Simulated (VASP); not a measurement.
# CsI (Fm-3m) in VASP: notebook

One crystal, CsI, is run at these levels: PBE; tasks: single point.

Program: VASP 6.6.1. These are calculated values, not measurements. Logs are shortened: lines on timing, memory, paths and dates and some standing lists are left out, and cuts for length are marked.

## Step 1: Starting point

It takes space group Fm-3m (No. 225, cubic). The conventional cell has a = 7.810 Å, b = 7.810 Å, c = 7.810 Å, α = 90.00°, β = 90.00°, γ = 90.00°. Cs (site symmetry m-3m) is surrounded by 6 I at 3.91 Å. I (site symmetry m-3m) has 6 Cs at 3.91 Å as nearest neighbours.

The cell comes from a database or a generator and needn't be the stable form of this composition.

## Step 2: Single point, PBE

INCAR reads:

```
PREC = Accurate
ENCUT = 520
EDIFF = 1E-7
ISMEAR = -1
SIGMA = 0.05
LREAL = False
LASPH = True
NELM = 80
ALGO = Normal
ISIF = 2
LWAVE = False
LCHARG = False
GGA = PE
NBANDS = 15
```

KPOINTS reads:

```
Automatic mesh
0
Gamma
  6 6 6
```

POSCAR reads:

```
CsI
1.0
    0.0000000000      3.9050812520      3.9050812520
    3.9050812520      0.0000000000      3.9050812520
    3.9050812520      3.9050812520      0.0000000000
Cs I
1 1
Direct
    0.0000000000      0.0000000000      0.0000000000
    0.5000000000      0.5000000000      0.5000000000
```

Potentials or basis: VASP PAW PBE potentials, release 64 (Cs_sv, I).

Command:

```console
cat potpaw_PBE.64/Cs_sv/POTCAR potpaw_PBE.64/I/POTCAR > POTCAR
mpirun -np 1 vasp_std > vasp.out
```

OUTCAR:

```text
PREC = Accurate
   ENCUT = 520
   EDIFF = 1E-7
   ISMEAR = -1
   LREAL = False
   LASPH = True
   NELM = 80
   ISIF = 2
   GGA = PE

 ion  position               nearest neighbor table
   1  0.000  0.000  0.000-
   2  0.500  0.500  0.500-

  LATTYP: Found a face centered cubic cell.
 ALAT       =     7.8101625040

  Lattice vectors:

 A1 = (   0.0000000000,   3.9050812520,   3.9050812520)
 A2 = (   3.9050812520,   0.0000000000,   3.9050812520)
 A3 = (   3.9050812520,   3.9050812520,   0.0000000000)

Analysis of symmetry for initial positions (statically):
=====================================================================
 Subroutine PRICEL returns:
 Original cell was already a primitive cell.

 Routine SETGRP: Setting up the symmetry group for a
 face centered cubic supercell.

 Subroutine GETGRP returns: Found 48 space group operations
 (whereof 48 operations were pure point group operations)
 out of a pool of 48 trial point group operations.

The static configuration has the point symmetry O_h .

Analysis of symmetry for dynamics (positions and initial velocities):
=====================================================================
 Subroutine PRICEL returns:
 Original cell was already a primitive cell.

 Routine SETGRP: Setting up the symmetry group for a
 face centered cubic supercell.

 Subroutine GETGRP returns: Found 48 space group operations
 (whereof 48 operations were pure point group operations)
 out of a pool of 48 trial point group operations.

The dynamic configuration has the point symmetry O_h .

 Subroutine INISYM returns: Found 48 space group operations
 (whereof 48 operations are pure point group operations),
 and found     1 'primitive' translations

----------------------------------------------------------------------------------------

                                     Primitive cell

  volume of cell :     119.1023

  direct lattice vectors                    reciprocal lattice vectors
     0.000000000  3.905081252  3.905081252    -0.128038309  0.128038309  0.128038309
     3.905081252  0.000000000  3.905081252     0.128038309 -0.128038309  0.128038309
     3.905081252  3.905081252  0.000000000     0.128038309  0.128038309 -0.128038309

  length of vectors
     5.522618869  5.522618869  5.522618869     0.221768856  0.221768856  0.221768856

  position of ions in fractional coordinates (direct lattice)
     0.000000000  0.000000000  0.000000000
     0.500000000  0.500000000  0.500000000

[... 77 lines left out ...]
   PSTRESS=    0.0 pullay stress
   NELECT =      16.0000    total number of electrons
   NUPDOWN=      -1.0000    fix difference up-down
   EMIN   =  10.00;   EMAX   =-10.00  energy-range for DOS
   EFERMI =   0.00;   METHOD = LEGACY
   ISMEAR =    -1;   SIGMA  =   0.05  broadening in eV -4-tet -1-fermi 0-gaus
   EFERMI_NEDOS =   21; number of points for ismear=-14 and -15
   IALGO  =     38    algorithm
   IMIX   =      4    mixing-type and parameters
     AMIX     =   0.40;   BMIX     =  1.00
     AMIX_MAG =   1.60;   BMIX_MAG =  1.00
  volume/ion in A,a.u.               =      59.55       401.87
  Fermi-wavevector in a.u.,A,eV,Ry     =   0.838445  1.584432  9.564767  0.702991
  Thomas-Fermi vector in A             =   1.952501
   LORBIT       =      0    0 simple, 1 ext, 2 COOP (PROOUT), +10 PAW based schemes
   GGA     = PE    functional components
   LHFCALC =     F    Hartree Fock is set to
   AEXX    =    0.0000 exact exchange contribution
   IVDW    =     0    specifies the selected vdW correction
   LEPSILON=     F    determine dielectric tensor
   LRPA    =     F    only Hartree local field effects (RPA)
 non-spin polarized calculation
  energy-cutoff  :      520.00
  volume of cell :      119.10
 maximum number of plane-waves:      3250
 NGX is ok and might be reduce to    42
   NGX = 21   NGY = 21   NGZ = 21

 number of electron      15.9999997 magnetization

 Free energy of the ion-electron system (eV)
  ---------------------------------------------------
  ext. energy  EPLUGINS =         0.00000000
  ---------------------------------------------------
  free energy    TOTEN  =        -5.50630809 eV

  energy without entropy =       -5.50630809  energy(sigma->0) =       -5.50630809

 E-fermi :   0.3379     XC(G=0):  -6.7252

 val. band max:       -0.7532478498   @ k =   0.0000   0.0000   0.0000
 cond. band min:       3.1422195122   @ k =   0.0000   0.0000   0.0000
 fundamental gap:      3.8954673619
 Fermi energy:         0.3379218255

 k-point     1 :       0.0000    0.0000    0.0000
  band No.  band energies     occupation
      1     -20.7144      2.00000
      2     -10.9410      2.00000
      3      -7.5113      2.00000
      4      -7.5113      2.00000
      5      -7.5113      2.00000
      6      -0.7532      2.00000
      7      -0.7532      2.00000
      8      -0.7532      2.00000
      9       3.1422      0.00000
     10       4.9130      0.00000
     11       4.9130      0.00000
     12       4.9130      0.00000
     13       5.4617      0.00000
     14       5.4617      0.00000
[... 257 lines left out ...]
      2     -10.9261      2.00000
      3      -7.6453      2.00000
      4      -7.5982      2.00000
      5      -7.5139      2.00000
      6      -1.0952      2.00000
      7      -1.0165      2.00000
      8      -0.9205      2.00000
      9       4.3052      0.00000
     10       5.6576      0.00000
     11       5.7436      0.00000
     12       6.2717      0.00000
     13       7.0124      0.00000
     14       7.5738      0.00000
     15       8.3791      0.00000

------------------------ aborting loop because EDIFF is reached ----------------------------------------

  FORCE on cell =-STRESS in cart. coord.  units (eV):
  Direction    XX          YY          ZZ          XY          YZ          ZX
  --------------------------------------------------------------------------------------
  -------------------------------------------------------------------------------------
  Total        0.1243565      0.1243565      0.1243565      0.0000000      0.0000000      0.0000000
  in kB        1.6728576      1.6728576      1.6728576      0.0000000      0.0000000      0.0000000
  external PRESSURE =       1.6728576 kB  Pullay stress =       0.0000000 kB

 VOLUME and BASIS-vectors are now :
 -----------------------------------------------------------------------------
  energy-cutoff  :      520.00
  volume of cell :      119.10
      direct lattice vectors                 reciprocal lattice vectors
     0.000000000  3.905081252  3.905081252    -0.128038309  0.128038309  0.128038309
     3.905081252  0.000000000  3.905081252     0.128038309 -0.128038309  0.128038309
     3.905081252  3.905081252  0.000000000     0.128038309  0.128038309 -0.128038309

 POSITION                                       TOTAL-FORCE (eV/Angst)
 -----------------------------------------------------------------------------------
      0.00000      0.00000      0.00000         0.000000      0.000000      0.000000
      3.90508      3.90508      3.90508        -0.000000     -0.000000     -0.000000
 -----------------------------------------------------------------------------------
    total drift:                               -0.000000     -0.000000     -0.000000

  FREE ENERGIE OF THE ION-ELECTRON SYSTEM (eV)
  ---------------------------------------------------
  free  energy   TOTEN  =        -5.5063080910 eV

  energy  without entropy=       -5.5063080909  energy(sigma->0) =       -5.50630809
```

OSZICAR:

```text
N       E                     dE             d eps       ncg     rms          rms(c)
DAV:   1     0.904291089342E+02    0.90429E+02   -0.57870E+03   480   0.849E+02
DAV:   2     0.315845341071E+01   -0.87271E+02   -0.79603E+02   737   0.136E+02
DAV:   3    -0.550414823195E+01   -0.86626E+01   -0.86127E+01   599   0.478E+01
DAV:   4    -0.564632560636E+01   -0.14218E+00   -0.14215E+00   636   0.736E+00
DAV:   5    -0.564790317885E+01   -0.15776E-02   -0.15776E-02   644   0.826E-01    0.160E+00
DAV:   6    -0.550550284783E+01    0.14240E+00   -0.15534E-01   599   0.158E+00    0.117E+00
DAV:   7    -0.549243837800E+01    0.13064E-01   -0.13237E-01   620   0.146E+00    0.684E-01
DAV:   8    -0.550524673397E+01   -0.12808E-01   -0.14663E-02   501   0.626E-01    0.869E-02
DAV:   9    -0.550601946549E+01   -0.77273E-03   -0.14980E-03   613   0.184E-01    0.679E-02
DAV:  10    -0.550630075574E+01   -0.28129E-03   -0.34030E-04   501   0.100E-01    0.465E-02
DAV:  11    -0.550629975425E+01    0.10015E-05   -0.55986E-05   599   0.335E-02    0.512E-03
DAV:  12    -0.550630781849E+01   -0.80642E-05   -0.11859E-05   494   0.208E-02    0.804E-03
DAV:  13    -0.550630793228E+01   -0.11379E-06   -0.55882E-07   627   0.372E-03    0.248E-03
DAV:  14    -0.550630803396E+01   -0.10168E-06   -0.16258E-07   500   0.232E-03    0.833E-04
DAV:  15    -0.550630809099E+01   -0.57033E-07   -0.32741E-08   415   0.924E-04
   1 F= -.55063081E+01 E0= -.55063081E+01  d E =-.889074E-10
```

Wall time 50 s (1 thread of AMD EPYC 7R43 (Zen 3), shared host); peak memory 0.21 GiB.

Results:

```
Free energy            : -5.5063 eV
Pressure               : 0.2 GPa
Band gap on the k mesh : 3.90 eV, direct
```

Caveat: spin-orbit coupling is left out, which moves the levels of the heavy elements.

## Step 3: Single point, PBE (volume scaled by 1.02)

INCAR reads:

```
ALGO     = Normal         # electronic algorithm
EDIFF    = 1E-6           # SCF threshold, eV
ENCUT    = 520            # plane-wave cutoff, eV
GGA      = PE             # functional
ISIF     = 2              # what is computed and relaxed
ISMEAR   = -1             # smearing method
LASPH    = True           # aspherical terms in the spheres
LCHARG   = False          # write CHGCAR
LREAL    = False          # projectors in reciprocal space
LWAVE    = False          # write WAVECAR
NBANDS   = 15             # bands
NELM     = 80             # most SCF steps
PREC     = Accurate       # precision mode
SIGMA    = 0.05           # smearing width, eV
```

KPOINTS reads:

```
k-points
0
Gamma
  6 6 6
```

POSCAR reads:

```
CsI
1.0
    0.0000000000      3.9309434709      3.9309434709
    3.9309434709      0.0000000000      3.9309434709
    3.9309434709      3.9309434709      0.0000000000
Cs I
1 1
Direct
    0.0000000000      0.0000000000      0.0000000000
    0.5000000000      0.5000000000      0.5000000000
```

Potentials or basis: VASP PAW PBE potentials, release 64 (Cs_sv, I).

Command:

```console
cat potpaw_PBE.64/Cs_sv/POTCAR potpaw_PBE.64/I/POTCAR > POTCAR
mpirun -np 1 vasp_std > vasp.out
```

It took 45 s on 1 thread of AMD EPYC 7R43 (Zen 3), shared host; peak memory 0.22 GiB.

The run converged. Its results:

```yaml
Free_energy: -5.5076 eV
Pressure: 0.0 GPa
Band_gap_on_the_k_mesh: 3.85 eV, direct
```

Levels at points of the mesh, in eV from the valence-band top:
| k point | band 4 | band 5 | band 6 | band 7 | band 8 | band 9 | band 10 | band 11 | band 12 | band 13 |
| --- | --- | --- | --- | --- | --- | --- | --- | --- | --- | --- |
| (0.00, 0.00, 0.00) | -6.80 | -6.80 | 0.00 | 0.00 | 0.00 | 3.85 | 5.67 | 5.67 | 5.67 | 6.20 |
| (0.50, 0.00, 0.00) | -6.80 | -6.76 | -0.74 | -0.31 | -0.31 | 5.82 | 6.29 | 7.30 | 7.30 | 8.18 |
| (0.50, 0.50, 0.00) | -6.85 | -6.85 | -0.29 | -0.10 | -0.10 | 4.50 | 5.81 | 6.95 | 7.28 | 7.80 |

Caveat: spin-orbit coupling is left out, which moves the levels of the heavy elements.
